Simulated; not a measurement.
## K3NiO2, space group P4_2/mnm: a dry run that shows the plan, step by step

With the program through its Python package.

The cells in order, each with its output:

In [1]:
```python
from dataclasses import dataclass
from dataclasses import replace

import dft as az
```

In [2]:
```python
@dataclass(frozen=True)
class Options:
    xc: str = 'PBEsol'
    width_ev: float = 0.05
```

In [3]:
```python
settings = Options()
```

In [4]:
```python
system = (
    az.Lattice.of((6.113448, 0.0, 0.0), (0.0, 6.113448, 0.0), (0.0, 0.0, 7.041111))
    .atom('K', (0.0, 0.5, 0.25))
    .atom('K', (0.5, 0.0, 0.75))
    .atom('K', (0.0, 0.5, 0.75))
    .atom('K', (0.5, 0.0, 0.25))
    .atom('K', (0.0, 0.0, 0.5))
    .atom('K', (0.5, 0.5, 0.0))
    .atom('Ni', (0.5, 0.5, 0.5), moment=1.0)
    .atom('Ni', (0.0, 0.0, 0.0), moment=-1.0)
    .atom('O', (0.707637, 0.707637, 0.5))
    .atom('O', (0.292363, 0.292363, 0.5))
    .atom('O', (0.792363, 0.207637, 0.0))
    .atom('O', (0.207637, 0.792363, 0.0))
)
```

In [5]:
```python
len(system.resolved().sites)
```
Out [5]:
```text
12
```

In [6]:
```python
model = (
    system.calculation()
    .functional(settings.xc)
    .kpoints(4)
    .occupations(az.OccupationsMethod.FERMI_DIRAC, width=settings.width_ev)
    .pseudopotentials('paw')
    .spin('collinear')
)
for repeats in [(1, 1, 1), (2, 1, 1), (2, 2, 1)]:
    told = replace(model, crystal=system.supercell(*repeats)).session().plan(dry_run=True).describe()
    print(repeats, 'bands', told.n_bands, 'plane waves', tuple(told.n_pw_range), 'k-points', len(told.kweights), 'grid', tuple(told.fft_dense), 'symmetry operations', told.n_sym_ops)
```
```text
DeckWarning: basis.ecutwfc = 420 eV, auto-derived from the records' recommended cutoffs: set by K (normal level)
(1, 1, 1) bands 70 plane waves (5112, 5179) k-points 21 grid (45, 45, 48) symmetry operations 8
(2, 1, 1) bands 140 plane waves (10252, 10340) k-points 30 grid (90, 45, 48) symmetry operations 8
(2, 2, 1) bands 280 plane waves (20504, 20631) k-points 21 grid (90, 90, 48) symmetry operations 32
```

The structure comes from a database and needn't be a stable phase.

Time and hardware: the run behind this (12 atoms in its input) took 2.2 s of wall time on one thread of Arm Neoverse V1. The host was shared, so the time is rough. The program was a development build.
